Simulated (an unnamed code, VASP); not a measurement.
## Two plane-wave programs on NiO

File INCAR:

```
PREC = Accurate
ENCUT = 520
EDIFF = 1E-7
ISMEAR = 0
SIGMA = 0.05
LREAL = False
LASPH = True
NELM = 60
ALGO = Normal
ISIF = 2
LWAVE = False
LCHARG = True
GGA = PE
LELF = True
LVHAR = True
NBANDS = 15
```

KPOINTS

```
regular mesh
0
Gamma
  14 14 14
```

File POSCAR:

```
NiO
1.0
    0.0000000000      2.0859016414      2.0859016414
    2.0859016414      0.0000000000      2.0859016414
    2.0859016414      2.0859016414      0.0000000000
Ni O
1 1
Direct
    0.0000000000      0.0000000000      0.0000000000
    0.5000000000      0.5000000000      0.5000000000
```

Input for the unnamed code:

```yaml
crystal:
  lattice:
    - [0.0, 2.0859016414, 2.0859016414]
    - [2.0859016414, 0.0, 2.0859016414]
    - [2.0859016414, 2.0859016414, 0.0]
  atoms:
    - { symbol: Ni, position: [0.0, 0.0, 0.0] }
    - { symbol: O, position: [0.5, 0.5, 0.5] }
basis:
  ecutwfc: 420
  ecutrho_ratio: 4
kpoints:
  mp_grid: { grid: [14, 14, 14] }
hamiltonian:
  xc: pbe
scf:
  occupations: { method: gaussian, width: 0.05 }
output:
  forces: true
  stress: true
  eigenvalues: true
```

Alike in both runs: task single point; functional PBE; k mesh 14 × 14 × 14; occupations gaussian, width 0.05 eV; no spin polarisation.

```csv
,VASP,unnamed code
version,VASP 6.6.1,unnamed code
potentials or method,"VASP PAW PBE potentials, release 64 (Ni, O)","scalar-relativistic, plane waves, PAW"
plane-wave cutoff (eV),520,420
valence electrons in the cell,16,24
```

|  | VASP | unnamed code | unnamed code less VASP |
| --- | --- | --- | --- |
| gap on the k mesh at the Fermi level (eV) | none | none | - |
| pressure (GPa) | -1.7 | -1.8 | -0.12 |

A gap of «none» marks a metal or a gap that the smearing closes. The two sets of potentials don't hold the same shells in valence.

Caveats: the run has no spin polarisation; semilocal functionals often make such compounds metallic where correlation or magnetic order opens a gap, which also shifts bond lengths. Spin polarisation is off, so any magnetic state and its effect on volume and gap are missing.

Cost of the runs:

|  | unnamed code | VASP |
| --- | --- | --- |
| wall time | 0.95 s | not given |
| run on | 1 thread | 1 core |
| processor | Intel Xeon 6975P-C (Granite Rapids) | Intel Xeon Platinum 8488C (Sapphire Rapids) |
| launch command | `dft run input.yaml --threads 1 --pin off --max-ram 2560MiB --backend cpu --events-out ev --progress --plain --runs-dir out` | `mpirun -np 1 vasp_std > vasp.out` |

Each time is that of a single run on a shared host, so it is rough. A run may also have computed things that aren't shown. The unnamed code was a development build.
